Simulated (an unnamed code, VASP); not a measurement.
# One calculation of ZrS, two programs

The input INCAR:

```
PREC = Accurate ; ENCUT = 600
EDIFF = 1E-6 ; ISMEAR = -1
SIGMA = 0.05 ; LREAL = False
LASPH = True ; NELM = 60
ALGO = Fast ; ISIF = 3
LWAVE = False ; LCHARG = False
GGA = B5 ; ALDAX = 1.0
AGGAX = 1.0 ; AGGAC = 1.0
ALDAC = 0.0 ; IBRION = 2
NSW = 60 ; EDIFFG = -0.01
```

File KPOINTS:

```
regular mesh
0
Gamma
  9 9 9
```

File POSCAR:

```
ZrS
1.0
    0.0000000000      2.6250000000      2.6250000000
    2.6250000000      0.0000000000      2.6250000000
    2.6250000000      2.6250000000      0.0000000000
Zr S
1 1
Direct
    0.0000000000      0.0000000000      0.0000000000
    0.5000000000      0.5000000000      0.5000000000
```

Contents of input.yaml:

```yaml
crystal:
  lattice:
    - [0.0, 2.625, 2.625]
    - [2.625, 0.0, 2.625]
    - [2.625, 2.625, 0.0]
  atoms:
    - { symbol: Zr, position: [0.0, 0.0, 0.0] }
    - { symbol: S, position: [0.5, 0.5, 0.5] }
hamiltonian:
  xc: blyp
  pseudopotentials: { kind: paw }
kpoints:
  mp_grid: { grid: [9, 9, 9] }
scf:
  occupations: { method: fermi_dirac, width: 0.05 }
output:
  forces: true
  stress: true
  eigenvalues: true
relax:
  f_tol: 0.01
  max_steps: 40
  cell: { stress_tol: 0.05 }
```

Alike in both runs: task relaxation of cell and atoms; functional BLYP; k mesh 9 × 9 × 9; occupations fermi-dirac, width 0.05 eV; no spin polarisation.

|  | VASP | unnamed code |
| --- | --- | --- |
| version | VASP 6.6.1 | unnamed code |
| potentials or method | VASP PAW PBE potentials, release 64 (Zr_sv, S) | unnamed-code PAW |
| plane-wave cutoff (eV) | 600 | 420 |
| valence electrons in the cell | 18 | 18 |

The unnamed code gave:

* gap on the k mesh at the Fermi level, each at its own relaxed structure (eV): none
* relaxed volume (Å³/atom): 18.88
* relaxed cell length with the largest relative difference (Å): 3.766
* energy change over the relaxation (meV/atom): -13

Task: Estimate VASP's values.

Result: gap on the k mesh at the Fermi level, each at its own relaxed structure (eV): none; relaxed volume (Å³/atom): 18.90; relaxed cell length with the largest relative difference (Å): 3.767; energy change over the relaxation (meV/atom): -14.

A gap of «none» marks a metal or a gap that the smearing closes.

Caveats: the bands computed are all filled at some k points, so no gap is given (VASP); the PAW data sets were made with another functional, which shifts forces and pressure a little (VASP); the plane-wave basis is chosen anew once the cell has moved, so the energies of steps on either side of that aren't comparable (unnamed code); the PAW data sets come from PBE, with cores solved anew for the run's functional, which leaves a small shift of forces and pressure (unnamed code). Zero-point motion and thermal expansion aren't in these numbers. BLYP gives volumes clearly too large for solids.

Time and hardware:

- unnamed code: 4.5 s of wall time on 2 threads of an Arm Neoverse V1, started by `dft run input.yaml --threads 2 --pin off --max-ram 5632MiB --backend cpu --events-out ev --progress --plain --runs-dir out`.

Each time is that of a single run on a host shared with other jobs, which can slow it. The unnamed code's time covers its whole relaxation, of 5 steps. The unnamed code was a development build.
